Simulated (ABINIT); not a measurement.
# NbRh (P4/mmm) in ABINIT: a series of runs

One crystal, NbRh, is run at these levels: PBE; tasks: single point.

All numbers are computed with ABINIT 10.8.3 (patched build); they aren't measurements. Logs are shortened: lines on timing, memory, paths and dates and some standing lists are left out, and cuts for length are marked. The log counts tension as positive stress, the text compression.

## 1. The crystal as given

The structure is tetragonal, space group P4/mmm (No. 123). The conventional cell has a = 2.842 Å, b = 2.842 Å, c = 3.809 Å, α = 90.00°, β = 90.00°, γ = 90.00°. Around Rh (site symmetry 4/mmm) lie 8 Nb at 2.77 Å and 4 Rh at 2.84 Å. Nb (site symmetry 4/mmm) has 8 Rh at 2.77 Å and 4 Nb at 2.84 Å as nearest neighbours.

## 2. Single point, PBE

Contents of run.abi:

```
pp_dirpath "./"
pseudos "Rh.GGA_PBE-JTH.xml, Nb.GGA_PBE-JTH.xml"

acell 3*1.0 Angstrom
rprim
     2.8420000000     0.0000000000     0.0000000000
     0.0000000000     2.8420000000     0.0000000000
     0.0000000000     0.0000000000     3.8090000000
ntypat 2
znucl 45 41
natom 2
typat 1 2
xred
     0.5000000000     0.5000000000     0.5000000000
     0.0000000000     0.0000000000     0.0000000000

ecut 435.382180 eV
pawecutdg 32.0
pawxcdev 0

kptopt 1
ngkpt 9 9 7
nshiftk 1
shiftk 0.0 0.0 0.0

ixc 11

nband 19
occopt 3
tsmear 0.00367493

nstep 100
tolvrs 1.0e-9

iomode 3
prtwf 0
prteig 0
prtebands 0
enunit 1
prtden 1
prtvha 1
prtvclmb 1
prtpot 1
```

Potentials or basis: JTH PAW PBE v2.0.

Run with:

```
$ abinit run.abi > log 2>&1
```

run.abo:

```text
.Version 10.8.3 of ABINIT
 Symmetries : space group P4/m m m (#123); Bravais tP (primitive tetrag.)
================================================================================
 Values of the parameters that define the memory need of the present run
     intxc =       0    ionmov =       0      iscf =      17    lmnmax =      18
     lnmax =       6     mgfft =      27  mpssoang =       3    mqgrid =    3001
     natom =       2  nloc_mem =       2    nspden =       1   nspinor =       1
    nsppol =       1      nsym =      16    n1xccc =       1    ntypat =       2
    occopt =       3   xclevel =       2
       mpw =         648          nfft =       10800          nkpt =          60
 PAW method is used; the additional fine FFT grid is defined by:
   mgfftf=        40    nfftf =     36000
================================================================================
================================================================================

--------------------------------------------------------------------------------
------------- Echo of variables that govern the present computation ------------
--------------------------------------------------------------------------------
 -outvars: echo values of preprocessed input variables --------
            acell      1.8897261259E+00  1.8897261259E+00  1.8897261259E+00 Bohr
              amu      1.02905500E+02  9.29063800E+01
             ecut      1.60000000E+01 Hartree
           enunit           1
                       outvar_i_n : Printing only first  50 k-points.
              ixc          11
                       outvar_i_n : Printing only first  50 k-points.
         kptrlatt        9    0    0      0    9    0      0    0    7
          kptrlen      4.83354148E+01
            natom           2
            nband          19
            ngfft          20      20      27
          ngfftdg          30      30      40
             nkpt          60
            nstep         100
             nsym          16
           ntypat           2
                       prtocc : prtvol=0, do not print more k-points.
           occopt           3
        pawecutdg      3.20000000E+01 Hartree
         pawxcdev           0
        prtebands           0
           prteig           0
           prtpot           1
         prtvclmb           1
           prtvha           1
            prtwf           0
            rprim      2.8420000000E+00  0.0000000000E+00  0.0000000000E+00
                       0.0000000000E+00  2.8420000000E+00  0.0000000000E+00
                       0.0000000000E+00  0.0000000000E+00  3.8090000000E+00
          spgroup         123
           tolvrs      1.00000000E-09
           tsmear      3.67493000E-03 Hartree
            typat      1  2
           useylm           1
                       outvars : Printing only first  50 k-points.
           xangst      1.4210000000E+00  1.4210000000E+00  1.9045000000E+00
                       0.0000000000E+00  0.0000000000E+00  0.0000000000E+00
            xcart      2.6853008249E+00  2.6853008249E+00  3.5989834068E+00
                       0.0000000000E+00  0.0000000000E+00  0.0000000000E+00
             xred      5.0000000000E-01  5.0000000000E-01  5.0000000000E-01
                       0.0000000000E+00  0.0000000000E+00  0.0000000000E+00
            znucl       45.00000   41.00000

================================================================================

 chkinp: Checking input parameters for consistency.

================================================================================
== DATASET  1 ==================================================================

--- !DatasetInfo
iteration_state: {dtset: 1, }
dimensions: {natom: 2, nkpt: 60, mband: 19, nsppol: 1, nspinor: 1, nspden: 1, mpw: 648, }
cutoff_energies: {ecut:  16.0, pawecutdg:  32.0, }
electrons: {nelect:   3.00000000E+01, charge:   0.00000000E+00, occopt:   3.00000000E+00, tsmear:   3.67493000E-03, }
meta: {optdriver: 0, ionmov: 0, optcell: 0, iscf: 17, paral_kgb: 0, }
...

 Exchange-correlation functional for the present dataset will be:
  GGA: Perdew-Burke-Ernzerhof functional - ixc=11
  J.P.Perdew, K.Burke, M.Ernzerhof, PRL 77, 3865 (1996)

 Real(R)+Recip(G) space primitive vectors, cartesian coordinates (Bohr,Bohr^-1):
 R(1)=  5.3706016  0.0000000  0.0000000  G(1)=  0.1861989  0.0000000  0.0000000
 R(2)=  0.0000000  5.3706016  0.0000000  G(2)=  0.0000000  0.1861989  0.0000000
 R(3)=  0.0000000  0.0000000  7.1979668  G(3)=  0.0000000  0.0000000  0.1389281
 Unit cell volume ucvol=  2.0761356E+02 bohr^3
 Angles (23,13,12)=  9.00000000E+01  9.00000000E+01  9.00000000E+01 degrees

 Coarse grid specifications (used for wave-functions):

 getcut: wavevector=  0.0000  0.0000  0.0000  ngfft=  20  20  27
         ecut(hartree)=     16.000   => boxcut(ratio)=   2.00603

 Fine grid specifications (used for densities):

 getcut: wavevector=  0.0000  0.0000  0.0000  ngfft=  30  30  40
         ecut(hartree)=     32.000   => boxcut(ratio)=   2.18228

--- Pseudopotential description ------------------------------------------------
- pspini: atom type   1  psp file is ./Rh.GGA_PBE-JTH.xml
 Pseudopotential format is: paw10
 basis_size (lnmax)=  6 (lmn_size= 18), orbitals=   0   0   1   1   2   2
 Spheres core radius: rc_sph= 2.21251062
 Shapefunction is SIN type: shapef(r)=[sin(pi*r/rshp)/(pi*r/rshp)]**2
 Radius for shape functions =  2.00372819
 Compensation charge density is not taken into account in XC energy/potential

- pspini: atom type   2  psp file is ./Nb.GGA_PBE-JTH.xml
 Pseudopotential format is: paw10
 basis_size (lnmax)=  6 (lmn_size= 18), orbitals=   0   0   1   1   2   2
 Spheres core radius: rc_sph= 2.22094190
 Shapefunction is BESSEL type: shapef(r,l)=aa(1,l)*jl(q(1,l)*r)+aa(2,l)*jl(q(2,l)*r)
 Radius for shape functions =  1.90969629
 Compensation charge density is not taken into account in XC energy/potential

   1.13035106E+03                                ecore*ucvol(ha*bohr**3)
--------------------------------------------------------------------------------

[... 7 lines left out ...]

     iter   Etot(hartree)      deltaE(h)  residm     nres2
 ETOT  1  -167.53209311576    -1.675E+02 3.832E+00 1.138E+01
 ETOT  2  -169.09226418898    -1.560E+00 8.802E-02 2.726E+01
 ETOT  3  -168.97889309526     1.134E-01 3.523E-02 1.179E+00
 ETOT  4  -168.98164391064    -2.751E-03 1.450E-02 4.533E-01
 ETOT  5  -168.98201069049    -3.668E-04 3.699E-03 1.666E-01
 ETOT  6  -168.98140762197     6.031E-04 3.076E-03 6.417E-03
 ETOT  7  -168.98140914617    -1.524E-06 8.061E-04 6.446E-04
 ETOT  8  -168.98140989844    -7.523E-07 6.329E-04 1.137E-04
 ETOT  9  -168.98140992479    -2.635E-08 4.575E-04 7.685E-05
 ETOT 10  -168.98140973880     1.860E-07 7.419E-04 2.245E-06
 ETOT 11  -168.98140974094    -2.132E-09 4.325E-04 2.431E-07
 ETOT 12  -168.98140974072     2.112E-10 7.779E-04 5.026E-08
 ETOT 13  -168.98140974070     2.876E-11 4.477E-04 6.683E-10

 At SCF step   13       nres2   =  6.68E-10 < tolvrs=  1.00E-09 =>converged.

 Cartesian components of stress tensor (hartree/bohr^3)
  sigma(1 1)= -2.01030717E-04  sigma(3 2)=  0.00000000E+00
  sigma(2 2)= -2.01030717E-04  sigma(3 1)=  0.00000000E+00
  sigma(3 3)= -3.07428267E-04  sigma(2 1)=  0.00000000E+00

--- !ResultsGS
iteration_state: {dtset: 1, }
comment   : Summary of ground state results
lattice_vectors:
- [  5.3706016,   0.0000000,   0.0000000, ]
- [  0.0000000,   5.3706016,   0.0000000, ]
- [  0.0000000,   0.0000000,   7.1979668, ]
lattice_lengths: [   5.37060,    5.37060,    7.19797, ]
lattice_angles: [ 90.000,  90.000,  90.000, ] # degrees, (23, 13, 12)
lattice_volume:   2.0761356E+02
convergence: {deltae:  2.876E-11, res2:  6.683E-10, residm:  4.477E-04, diffor: null, }
etotal    :  -1.68981410E+02
entropy   :   0.00000000E+00
fermie    :   5.79488255E-01
cartesian_stress_tensor: # hartree/bohr^3
- [ -2.01030717E-04,   0.00000000E+00,   0.00000000E+00, ]
- [  0.00000000E+00,  -2.01030717E-04,   0.00000000E+00, ]
- [  0.00000000E+00,   0.00000000E+00,  -3.07428267E-04, ]
pressure_GPa:   6.9580E+00
xred      :
- [  5.0000E-01,   5.0000E-01,   5.0000E-01, Rh]
- [  0.0000E+00,   0.0000E+00,   0.0000E+00, Nb]
cartesian_forces: # hartree/bohr
- [ -0.00000000E+00,  -0.00000000E+00,  -0.00000000E+00, ]
- [ -0.00000000E+00,  -0.00000000E+00,  -0.00000000E+00, ]
force_length_stats: {min:   0.00000000E+00, max:   0.00000000E+00, mean:   0.00000000E+00, }
...

 Integrated electronic density in atomic spheres:
 ------------------------------------------------
 Atom  Sphere_radius  Integrated_density
    1        2.21251         14.94605779
    2        2.22094         10.17511170

================================================================================

 ----iterations are completed or convergence reached----

 Mean square residual over all n,k,spin=   74.321E-08; max=  44.767E-05
 reduced coordinates (array xred) for    2 atoms
       0.500000000000      0.500000000000      0.500000000000
       0.000000000000      0.000000000000      0.000000000000
 rms dE/dt=  0.0000E+00; max dE/dt=  0.0000E+00; dE/dt below (all hartree)
    1       0.000000000000      0.000000000000      0.000000000000
    2       0.000000000000      0.000000000000      0.000000000000

 cartesian coordinates (angstrom) at end:
    1      1.42100000000000     1.42100000000000     1.90450000000000
    2      0.00000000000000     0.00000000000000     0.00000000000000

 cartesian forces (hartree/bohr) at end:
    1     -0.00000000000000    -0.00000000000000    -0.00000000000000
    2     -0.00000000000000    -0.00000000000000    -0.00000000000000
 frms,max,avg= 0.0000000E+00 0.0000000E+00   0.000E+00  0.000E+00  0.000E+00 h/b

 cartesian forces (eV/Angstrom) at end:
    1     -0.00000000000000    -0.00000000000000    -0.00000000000000
    2     -0.00000000000000    -0.00000000000000    -0.00000000000000
 frms,max,avg= 0.0000000E+00 0.0000000E+00   0.000E+00  0.000E+00  0.000E+00 e/A
 length scales=  1.889726125908  1.889726125908  1.889726125908 bohr
              =  1.000000000000  1.000000000000  1.000000000000 angstroms
 Fermi (or HOMO) energy (eV) =  15.76868   Average Vxc (eV)= -13.00386
 Eigenvalues (   eV  ) for nkpt=  60  k points:
 kpt#   1, nband= 19, wtk=  0.00176, kpt=  0.0000  0.0000  0.0000 (reduced coord)
 -62.73019  -39.10508  -30.69448  -30.49596  -30.49596  -15.17855  -14.65111  -14.65111
   8.67777   10.25711   10.74430   13.49539   13.49539   14.82706   15.06096   16.97078
  19.92878   19.95181   20.23707
 prteigrs : prtvol=0 or 1, do not print more k-points.

--- !EnergyTerms
iteration_state     : {dtset: 1, }
comment             : Components of total free energy in Hartree
kinetic             :  2.82968143788444E+01
hartree             :  2.95344843506159E+01
xc                  : -1.17782161740513E+01
Ewald energy        : -1.39530037140915E+02
psp_core            :  5.44449523989025E+00
local_psp           : -1.16056632211912E+02
PAW spherical_terms :  3.51096788140223E+01
internal            : -1.68979412743505E+02
'-kT*entropy'       : -2.00393940777359E-03
total_energy        : -1.68981416682913E+02
total_energy_eV     : -4.59821859775180E+03
...

--- !EnergyTermsDC
iteration_state     : {dtset: 1, }
comment             : '"Double-counting" decomposition of free energy'
band_energy         : -1.08867234972167E+01
Ewald energy        : -1.39530037140915E+02
psp_core            :  5.44449523989025E+00
xc_dc               : -2.67791915642342E+01
PAW spherical_terms :  2.77205116118698E+00
internal            : -1.68979405801288E+02
'-kT*entropy'       : -2.00393940777359E-03
total_energy_dc     : -1.68981409740696E+02
total_energy_dc_eV  : -4.59821840884446E+03
...

--- !EnergyTermsWithPAWCore
iteration_state     : {dtset: 1, }
comment             : 'Components of total free energy, including PAW core contributions'
Total energy        : -8.60439864620843E+03
Total energy DC     : -8.60439863926621E+03
Total energy (eV)   : -2.34137614976374E+05
Total energy DC (eV): -2.34137614787466E+05
...

 Cartesian components of stress tensor (hartree/bohr^3)
  sigma(1 1)= -2.01030717E-04  sigma(3 2)=  0.00000000E+00
  sigma(2 2)= -2.01030717E-04  sigma(3 1)=  0.00000000E+00
  sigma(3 3)= -3.07428267E-04  sigma(2 1)=  0.00000000E+00

-Cartesian components of stress tensor (GPa)         [Pressure=  6.9580E+00 GPa]
- sigma(1 1)= -5.91452790E+00  sigma(3 2)=  0.00000000E+00
- sigma(2 2)= -5.91452790E+00  sigma(3 1)=  0.00000000E+00
- sigma(3 3)= -9.04485189E+00  sigma(2 1)=  0.00000000E+00

== END DATASET(S) ==============================================================
================================================================================

 -outvars: echo values of variables after computation  --------
            acell      1.8897261259E+00  1.8897261259E+00  1.8897261259E+00 Bohr
           etotal     -1.6898140974E+02
            fcart     -0.0000000000E+00 -0.0000000000E+00 -0.0000000000E+00
                      -0.0000000000E+00 -0.0000000000E+00 -0.0000000000E+00
            rprim      2.8420000000E+00  0.0000000000E+00  0.0000000000E+00
                       0.0000000000E+00  2.8420000000E+00  0.0000000000E+00
                       0.0000000000E+00  0.0000000000E+00  3.8090000000E+00
           strten     -2.0103071715E-04 -2.0103071715E-04 -3.0742826703E-04
                       0.0000000000E+00  0.0000000000E+00  0.0000000000E+00
           xangst      1.4210000000E+00  1.4210000000E+00  1.9045000000E+00
                       0.0000000000E+00  0.0000000000E+00  0.0000000000E+00
             xred      5.0000000000E-01  5.0000000000E-01  5.0000000000E-01
                       0.0000000000E+00  0.0000000000E+00  0.0000000000E+00
 Calculation completed.
```

It took 22 s on 1 thread of Intel Xeon Platinum 8488C (Sapphire Rapids), shared host; peak memory 0.12 GiB.

What came out:

```
Free energy                                           : -4598.2184 eV
Pressure                                              : 7.0 GPa
Band gap on the k mesh                                : none (metal or under the smearing width)
Valence electrons inside the program's atomic spheres : Rh 14.95; Nb 10.18
```

Levels at points of the mesh, in eV from the Fermi level:
```
           k point  band 11  band 12  band 13  band 14  band 15  band 16  band 17  band 18  band 19
(0.00, 0.00, 0.00)    -5.02    -2.27    -2.27    -0.94    -0.71     1.20     4.16     4.18     4.47
```

## 3. Single point, PBE

run.abi: that of step 2 with these lines changed.

```diff
@@ -28,3 +28,3 @@
 nband 19
-occopt 3
+occopt 7
 tsmear 0.00367493
```

Potentials or basis: JTH PAW PBE v2.0.

Run with:

```
$ abinit run.abi > log 2>&1
```

Run time: 22 s. Hardware: 1 thread of Intel Xeon Platinum 8488C (Sapphire Rapids), shared host; peak memory 0.12 GiB.

Results (log left out):

- Free energy: -4598.1962 eV
- Pressure: 6.7 GPa
- Band gap on the k mesh: none (metal or under the smearing width)
- Valence electrons inside the program's atomic spheres: Rh 14.95; Nb 10.18

Stress tensor (GPa, compression positive):
```
5.46 0.00 0.00
0.00 5.46 0.00
0.00 0.00 9.28
```

Levels at points of the mesh, in eV from the Fermi level:
```csv
k point,band 12,band 13,band 14,band 15,band 16,band 17,band 18,band 19
"(0.00, 0.00, 0.00)",-2.25,-2.25,-0.92,-0.69,1.22,4.18,4.20,4.49
```

## 4. Single point, PBE

run.abi: that of step 3 with these lines changed.

```diff
@@ -28,3 +28,3 @@
 nband 19
-occopt 7
+occopt 4
 tsmear 0.00367493
```

Run with:

```
$ abinit run.abi > log 2>&1
```

Wall time 23 s (1 thread of Intel Xeon Platinum 8488C (Sapphire Rapids), shared host); peak memory 0.12 GiB.

It converged, with:

* Free energy: -4598.1925 eV
* Pressure: 6.7 GPa
* Band gap on the k mesh: none (metal or under the smearing width)
* Valence electrons inside the program's atomic spheres: Rh 14.95; Nb 10.18

Stress tensor (GPa, compression positive):
```
5.36 0.00 0.00
0.00 5.36 0.00
0.00 0.00 9.43
```

Levels at points of the mesh, in eV from the Fermi level:
```csv
k point,band 11,band 12,band 13,band 14,band 15,band 16,band 17,band 18,band 19
"(0.00, 0.00, 0.00)",-5.00,-2.24,-2.24,-0.91,-0.68,1.23,4.19,4.22,4.50
```

## 5. Single point, PBE

run.abi: that of step 4 with these lines changed.

```diff
@@ -28,3 +28,3 @@
 nband 19
-occopt 4
+occopt 5
 tsmear 0.00367493
```

Run with:

```
$ abinit run.abi > log 2>&1
```

Run time: 22 s. Hardware: 1 thread of Intel Xeon Platinum 8488C (Sapphire Rapids), shared host; peak memory 0.12 GiB.

Results (log left out):

```
Free energy                                           : -4598.1924 eV
Pressure                                              : 6.7 GPa
Band gap on the k mesh                                : none (metal or under the smearing width)
Valence electrons inside the program's atomic spheres : Rh 14.95; Nb 10.18
```

Stress tensor (GPa, compression positive):
```
5.36 0.00 0.00
0.00 5.36 0.00
0.00 0.00 9.43
```

Levels at points of the mesh, in eV from the Fermi level:
```
           k point  band 11  band 12  band 13  band 14  band 15  band 16  band 17  band 18  band 19
(0.00, 0.00, 0.00)    -5.00    -2.24    -2.24    -0.91    -0.68     1.24     4.19     4.22     4.50
```

## 6. Single point, PBE

run.abi: that of step 5 with these lines changed.

```diff
@@ -28,3 +28,3 @@
 nband 19
-occopt 5
+occopt 6
 tsmear 0.00367493
```

Potentials or basis: JTH PAW PBE v2.0.

Run with:

```
$ abinit run.abi > log 2>&1
```

Wall time 24 s (1 thread of Intel Xeon Platinum 8488C (Sapphire Rapids), shared host); peak memory 0.11 GiB.

It converged, with:

* Free energy: -4598.1928 eV
* Pressure: 6.7 GPa
* Band gap on the k mesh: none (metal or under the smearing width)
* Valence electrons inside the program's atomic spheres: Rh 14.95; Nb 10.18

Stress tensor (GPa, compression positive):
```
5.37 0.00 0.00
0.00 5.37 0.00
0.00 0.00 9.43
```

Levels at points of the mesh, in eV from the Fermi level:
```
           k point  band 11  band 12  band 13  band 14  band 15  band 16  band 17  band 18  band 19
(0.00, 0.00, 0.00)    -5.00    -2.25    -2.25    -0.92    -0.69     1.23     4.19     4.21     4.50
```

## 7. Summary

| smearing | gap on the mesh (eV) | pressure (GPa) |
| --- | --- | --- |
| fermi-dirac 0.1 eV | none | 7.0 |
| gaussian 0.1 eV | none | 6.7 |
| cold (ABINIT) 0.1 eV | none | 6.7 |
| cold-b (ABINIT) 0.1 eV | none | 6.7 |
| methfessel-paxton 0.1 eV | none | 6.7 |

Alike in all rows: task single point; level PBE; potentials or basis JTH PAW PBE v2.0; no spin polarisation; cell as given; k mesh 9 × 9 × 7; cutoff (eV) 435.

Every run on the cell as given and a fine mesh finds a metal.

Absolute energies hang on the potentials; compare differences alone.
